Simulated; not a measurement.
# Ir as a strained film

These are results of DFT PBE, scalar-relativistic, plane waves, PAW, not measurements. (420 eV cutoff, 18×18×14 k-mesh, Gaussian smearing of 0.10 eV, no spin polarisation)

Starting point, cell and atoms relaxed:

```
Ir
1.0
     1.93533    1.93533    0.00000
    -1.93533    1.93533    0.00000
     0.00000    0.00000    3.87065
Ir
2
Direct
  0.00000 0.00000 0.00000
  0.50000 0.50000 0.50000
```

The a-b plane is strained alike in both directions, as on a substrate, while c and the atoms relax within the symmetry that the strain leaves. Stress is positive in compression; energies are free energies at the smearing used, per atom. In a metal the modulus and the response of c depend on the k mesh and the smearing, and in simple metals such as Al they can be off by tens of per cent.

Spin–orbit coupling is left out, which can shift energies with elements as heavy as these.

```
strain (%) c (Å)  σ in plane (GPa)  ΔE (meV/atom)
      -3.0  3.9647             22.24          57.06
      -2.0  3.9324             14.08          24.49
      -1.0  3.9012              6.68           5.86
      +0.0  3.8706             -0.05           0.00
      +1.0  3.8413             -6.13           5.72
      +2.0  3.8116            -11.52          21.85
      +3.0  3.7814            -16.24          47.20
```

Q: Get the biaxial modulus twice, from the stresses and from the energies of the innermost pair.

A: From stress: M = −Δσ/Δε = (6.68 − (-6.13)) / 0.020 = 640 GPa. Two in-plane directions each store σε/2, so the energy density is Mε²: M = (mean ΔE)/(V ε²) = 5.79 meV / (14.497 Å³ × 0.010²) × 0.16022 GPa Å³/meV = 640 GPa. The two agree.

Q: How well does Mε², with M from the stresses, predict the outermost points?

A: 52.1 meV predicted against 57.1 computed at -3.0 %; 52.1 meV predicted against 47.2 computed at +3.0 %. Compression costs more than stretching, the usual sign of bonds that stiffen as they shorten.

Q: How does c respond, and up to what thickness can a film with 1 % or 2 % misfit stay coherent on a thick substrate?

A: c answers with ε_c = −0.77 ε. In an isotropic solid that ratio is 2ν/(1 − ν), so ν = r/(2 + r) = 0.28. A film of thickness h stores Mε²h per area, 64.0 mJ/m² per nm at 1 %. The Matthews–Blakeslee balance for pure edge misfit dislocations, h = b/(8πf(1 + ν)) × (ln(h/b) + 1), with b taken as the in-plane vector a = 2.74 Å, solved by iteration, gives 2.8 nm at f = 1 % and 1.0 nm at 2 %. This is an isotropic estimate in which the moduli cancel; the real Burgers vector, glide system, anisotropy and slow kinetics can shift it by a factor of a few, mostly upward.

Wall times with 2 atoms in the input, where recorded: PBE single point, 7.8 s; PBE cell relaxation (6 runs), 38 to 57 s each. They ran on one thread of AMD EPYC 7R43 (Zen 3). Launch command: `dft run input.yaml --threads 1 --pin off --max-ram 2560MiB --backend cpu --events-out ev --progress --plain --runs-dir out`. The times give a sense of scale, and aren't a controlled comparison. The hosts were shared, and the program was a development build.
